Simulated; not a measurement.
## YCl: what symmetry allows forces and stress to be

```yaml
crystal:
  lattice:
    - [1.82985, 1.05646, 9.77431]
    - [-1.82985, 1.05646, 9.77431]
    - [0.00000, -2.11293, 9.77431]
  atoms:
    - { symbol: Y, position: [0.21828, 0.21828, 0.21828] }
    - { symbol: Y, position: [0.78428, 0.78428, 0.78428] }
    - { symbol: Cl, position: [0.38453, 0.38453, 0.38453] }
    - { symbol: Cl, position: [0.61291, 0.61291, 0.61291] }
```

Method: DFT PBE, scalar-relativistic, plane waves, PAW.

Cutoff 420 eV; k points 12×12×12 on the computed 4-atom cell (Γ-centred); Gaussian smearing, width 0.10 eV; no spin polarisation.

This distorted cell has space group R3m, with 6 operations.

Task: Without a calculation: in which directions can each atom feel a force?

Result: A force must be left unchanged by every operation that keeps its atom in place, so it lies in the space that those operations leave fixed. Atoms that the group maps onto each other feel forces of one size.
```json
{"atom": "Y1", "site symmetry": "3m", "operations at the site": "6", "equivalent to atom": "1", "allowed force (Cartesian)": "along (0.00, 0.00, 1.00)"}
{"atom": "Y2", "site symmetry": "3m", "operations at the site": "6", "equivalent to atom": "2", "allowed force (Cartesian)": "along (0.00, 0.00, 1.00)"}
{"atom": "Cl3", "site symmetry": "3m", "operations at the site": "6", "equivalent to atom": "3", "allowed force (Cartesian)": "along (0.00, 0.00, 1.00)"}
{"atom": "Cl4", "site symmetry": "3m", "operations at the site": "6", "equivalent to atom": "4", "allowed force (Cartesian)": "along (0.00, 0.00, 1.00)"}
```

That leaves 4 independent force components of 12, tied by 1 condition that the forces sum to zero, so 3 remain. A relaxation in this cell that keeps the symmetry moves the atoms in these directions alone.

Task: And the stress tensor?

Result: It must be invariant under the point group, which leaves 2 independent components: yz, xz, xy vanish; xx = yy.

Task: Do the computed values obey this?

Result: Yes. Forces (eV/Å):
```
Y1   0.000  0.000 -0.131
Y2   0.000  0.000 -0.639
Cl3  0.000  0.000  0.975
Cl4  0.000  0.000 -0.205
```

Stress (GPa, compression positive, xx yy zz yz xz xy): 0.85 0.85 -3.19 0.00 0.00 0.00. The program imposes the same operations on density, forces and stress, so this confirms the analysis and is no independent test of the calculation.

The cell holds layers, and where no dispersion correction was added their binding is poorly described.

Cost: 1 run of about 1.1 core-minutes, on Arm Neoverse N1 (shared hosts).